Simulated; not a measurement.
# Band structure of TiSb₂

```yaml
crystal:
  lattice:
    - [-3.32640, 3.32640, 2.90355]
    - [3.32640, -3.32640, 2.90355]
    - [3.32640, 3.32640, -2.90355]
  atoms:
    - { symbol: Ti, position: [0.25000, 0.25000, 0.00000] }
    - { symbol: Ti, position: [0.75000, 0.75000, 0.00000] }
    - { symbol: Sb, position: [0.65159, 0.15159, 0.80318] }
    - { symbol: Sb, position: [0.15159, 0.34841, 0.50000] }
    - { symbol: Sb, position: [0.34841, 0.84841, 0.19682] }
    - { symbol: Sb, position: [0.84841, 0.65159, 0.50000] }
```

Atom numbers follow the list: Ti1, Ti2, Sb3, Sb4, Sb5, Sb6.

The structure is an experimental refinement, used without relaxation.

No spin–orbit coupling, which matters for the heavy atoms here.

Method: DFT, PBE, all-electron LAPW, scalar-relativistic.

Numerical set-up: a Γ-centred 7×7×7 k mesh, Fermi–Dirac smearing of 0.03 eV, basis error target 1 meV/atom, no spin polarisation.

Points in fractions of the reciprocal vectors of this cell: Γ (0, 0, 0), X (0, 0, 0.5), M (-0.5, 0.5, 0.5), Z (0.44, 0.44, -0.44), Z0 (-0.44, 0.56, 0.44), P (0.25, 0.25, 0.25). The path joins them by straight lines in the order Γ–X–M–Γ–Z–Z0–M–X–P; legs that retrace an earlier one aren't tabulated. Energies are in eV from the Fermi level.

(1) Is there a gap?

(2) List the levels between -5 and 3.5 eV at the symmetry points.

Results:

(1) none: bands cross the Fermi level, a metal.

(2) 
Γ: -4.78, -4.04 (×2), -3.68, -3.55, -2.95 (×2), -2.48, -1.60, -0.85, 0.40, 0.83, 1.48 (×2), 1.77 (×2), 1.91, 2.47
X: -4.73, -3.91, -3.76, -3.65, -2.96, -2.59, -2.36, -1.97, -0.68, -0.64, 0.32, 0.71, 1.02, 1.79, 1.99, 2.04, 2.59, 3.06, 3.33
M: -3.21 (×2), -2.46, -1.95, -0.79, -0.50, -0.41, 0.57 (×2), 0.65, 0.79, 1.95 (×2), 2.31 (×2), 2.57, 3.48 (×2)
Z: -3.27 (×2), -3.11, -1.26, -0.96, -0.44, -0.42, 0.44 (×2), 0.59, 0.81, 1.65 (×2), 2.50, 2.80 (×2)
Z0: -3.27 (×2), -3.11, -1.26, -0.96, -0.44, -0.42, 0.44 (×2), 0.59, 0.81, 1.65 (×2), 2.50, 2.80 (×2)
P: -3.66 (×2), -3.32 (×2), -2.42 (×2), -1.48 (×2), -1.13 (×2), 0.08 (×2), 1.67 (×2), 2.14 (×2), 2.36 (×2), 2.63 (×2)

Time and hardware: the run behind this (6 atoms in its input) took 26 s of wall time on 2 threads of AMD EPYC 9R45 (Zen 5). Command: `dft run input.yaml --threads 2 --pin off --max-ram 6144MiB --backend cpu --events-out ev --progress --plain --runs-dir out`. The host was shared, so the time is rough. The program was a development build.
